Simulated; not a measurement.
Runs of the program on NiH. It takes space group Fm-3m (No. 225, cubic). Conventional cell: a = 3.677 Å, b = 3.677 Å, c = 3.677 Å, α = 90.00°, β = 90.00°, γ = 90.00°. Ni (site symmetry m-3m) is surrounded by 6 H at 1.84 Å. H (site symmetry m-3m) has 6 Ni at 1.84 Å as nearest neighbours. The cell comes from a database or a generator and needn't be the stable form of this composition.

```csv
task,level,potentials or basis,spin,U,cell,k mesh,cutoff (eV),smearing,start of the occupations,double counting,hubbard projectors,sphere radius (all atoms),basis error allowed,other keys,gap on the mesh (eV),pressure (GPa),moment (μB)
single point,PBE-LDA,all-electron PAW datasets made for the crystal,"collinear, ferromagnetic start",-,volume scaled by 0.88,12 × 12 × 12,420,tetrahedron,-,-,-,-,-,-,none,65.2,0.00
relaxation of cell and atoms,revPBE+D3(BJ)+ATM,all-electron PAW datasets made for the crystal,"collinear, ferromagnetic start",-,relaxed,12 × 12 × 12,-,fermi-dirac 0.01 eV,-,-,-,-,-,-,-,0.0,0.01
projected density of states,PBEsol+D4+U,"all-electron LAPW, scalar-relativistic","non-collinear, random start",Ni d U = 5.3 eV,cell squeezed,9 × 9 × 9,987,gaussian 0.1 eV,auto,fll,atomic,0.715 Å,0.002 eV/atom,hamiltonian.pseudopotentials.lapw.muffin_tin_radii = 0.715,-,(a),0.00
electrostatic potential,BLYP+D3(BJ)+ATM,all-electron PAW datasets made for the crystal,off,-,cell strained at random at fixed volume,12 × 12 × 12,400,fermi-dirac 0.1 eV,-,-,-,-,-,-,none,3.7,-
projected density of states,RPBE+D3(BJ)+U,"all-electron LAPW, scalar-relativistic","collinear, random start",Ni d U = 1 eV,as given,12 × 12 × 12,325,gaussian 0.15 eV,random,fll,atomic,-,0.001 eV/atom,-,-,-20.7,0.00
```

Task: Estimate the missing entries.

Result: (a) 12.0.

Caveats: the starting moments weren't kept (some runs); pairwise dispersion overbinds metals, which lowers pressure and volume (some runs); the magnetic state may not be the lowest (some runs); U is the effective U less J, on atomic orbitals that reach past the spheres (some runs); the U is typed as a test and isn't derived for this compound (some runs); with tetrahedron occupations forces and stress needn't match the slope of the energy (some runs); the program listed the state as in doubt (some runs).

A gap of «none» marks a metal or a gap under the smearing width.

The runs don't all hold the same shells in valence.

Runs at the PBE level aren't shown here.

Time and hardware: 5 timed runs behind this (inputs of 2 atoms) took 13 s to 5 min of wall time each (median 32 s), on 2 threads of Intel Xeon 6975P-C (Granite Rapids) or Intel Xeon Platinum 8175M (Skylake/Cascade Lake). Among them: PBE-LDA single point, 13 s. Launch command of the longest: `dft run input.yaml --threads 2 --pin off --max-ram 6144MiB --backend cpu --events-out ev --progress --plain --runs-dir out`. The hosts were shared, and the program was a development build.
